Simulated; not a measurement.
**Band structure of InHg**

```
In Hg
1.0
     1.78600    1.03115    4.38933
    -1.78600    1.03115    4.38933
     0.00000   -2.06230    4.38933
In Hg
1 1
Direct
  0.50000 0.50000 0.50000
  0.00000 0.00000 0.00000
```

Atoms are numbered in the order listed.

The geometry is COD entry 2106113, unchecked; take it as a test cell.

Spin–orbit coupling is left out, though it moves levels of the heavy atoms by tenths of an eV or more.

Theory: DFT, r2SCAN, all-electron LAPW, scalar-relativistic.

Sampling and basis: a Γ-centred 14×14×14 k mesh, Fermi–Dirac smearing of 0.03 eV, basis error target 1 meV/atom, no spin polarisation.

Points in fractions of the reciprocal vectors of this cell: Γ (0, 0, 0), T (0.5, 0.5, 0.5), H2 (0.797, 0.203, 0.5), H0 (0.5, -0.203, 0.203), L (0.5, 0, 0), S0 (0.352, -0.352, 0), S2 (0.648, 0, 0.352), F (0.5, 0, 0.5). The path joins them by straight lines in the order Γ–T–H2–H0–L–Γ–S0–S2–F; legs that retrace an earlier one aren't tabulated. Energies are in eV from the Fermi level.

Q: Metal or insulator at this level of theory?

A: No gap opens: metallic or semimetallic.

Q: Tabulate bands 24 to 30, counted from the lowest band of the run, along the path.

A: 
```
k (1/Å)  point  band 24  band 25  band 26  band 27  band 28  band 29  band 30
   0.00      Γ    -7.71    -7.47    -7.47    -1.23     0.57     6.75     6.75
   0.14           -7.72    -7.48    -7.48    -2.34     1.84     6.83     6.83
   0.29           -7.74    -7.50    -7.50    -3.87     3.84     7.06     7.06
   0.43           -7.77    -7.52    -7.52    -5.29     6.02     7.41     7.41
   0.57           -7.79    -7.54    -7.54    -6.52     7.81     7.81     8.24
   0.72      T    -7.80    -7.54    -7.54    -7.32     8.06     8.06     8.77
   0.92           -7.75    -7.54    -7.20    -7.14     5.90     6.04     8.83
   1.13           -7.67    -7.50    -6.71    -6.38     3.43     3.49     8.33
   1.34           -7.69    -7.40    -5.69    -5.34     1.19     1.21     6.81
   1.55           -7.68    -7.37    -4.32    -4.02    -0.66    -0.65     5.27
   1.76     H2    -7.65    -7.45    -3.43    -2.81    -1.75    -1.15     4.00
   1.86           -7.63    -7.49    -3.49    -2.87    -1.77    -0.62     2.99
   1.97           -7.58    -7.53    -3.53    -2.94    -1.84     0.25     1.87
   2.08           -7.58    -7.53    -3.53    -2.94    -1.84     0.25     1.87
   2.18           -7.63    -7.49    -3.49    -2.87    -1.77    -0.62     2.99
   2.29     H0    -7.65    -7.45    -3.43    -2.81    -1.75    -1.15     4.00
   2.43           -7.61    -7.57    -3.75    -3.34    -0.76    -0.10     3.33
   2.57           -7.67    -7.48    -4.16    -4.05     0.70     1.41     2.81
   2.72           -7.73    -7.34    -4.63    -4.44     2.12     2.42     2.81
   2.86           -7.78    -7.21    -5.03    -4.60     2.14     2.21     4.20
   3.00      L    -7.75    -7.16    -5.18    -4.65     2.04     2.14     5.55
   3.21           -7.72    -7.22    -6.46    -3.03     1.17     3.48     4.93
   3.42           -7.65    -7.36    -7.34    -1.44     1.12     3.26     5.35
   3.63           -7.67    -7.58    -7.52    -1.06     1.56     3.22     6.09
   3.84           -7.66    -7.55    -7.50    -1.16     0.85     5.44     6.54
   4.05      Γ    -7.71    -7.47    -7.47    -1.23     0.57     6.75     6.75
   4.29           -7.63    -7.58    -7.50    -0.83     0.63     5.18     6.09
   4.54           -7.75    -7.58    -7.35     0.18     0.55     3.13     4.39
   4.79           -7.80    -7.61    -6.69    -0.71     0.74     2.97     3.43
   5.04           -7.74    -7.54    -5.24    -2.26    -0.45     2.31     2.45
   5.28     S0    -7.56    -7.55    -3.54    -2.95    -1.85     0.48     1.61
   5.38           -7.60    -7.54    -3.57    -3.04    -1.63     0.14     2.20
   5.48           -7.63    -7.53    -3.61    -3.10    -1.27    -0.40     3.18
   5.58           -7.63    -7.53    -3.61    -3.10    -1.27    -0.40     3.18
   5.67           -7.60    -7.54    -3.57    -3.04    -1.63     0.14     2.20
   5.77     S2    -7.56    -7.55    -3.54    -2.95    -1.85     0.48     1.61
   5.88           -7.53    -7.46    -3.68    -2.35    -2.20    -0.15     1.51
   5.98           -7.51    -7.35    -3.85    -2.76    -1.44    -0.67     1.61
   6.09           -7.49    -7.25    -3.97    -3.07    -1.07    -0.90     1.99
   6.19           -7.48    -7.17    -4.04    -3.26    -1.32    -0.64     2.50
   6.29      F    -7.48    -7.15    -4.06    -3.33    -1.40    -0.56     2.76
```

Cost: the run behind this (2 atoms in its input) took 52 s (wall time) on one thread (processor not recorded). The program was a development build.
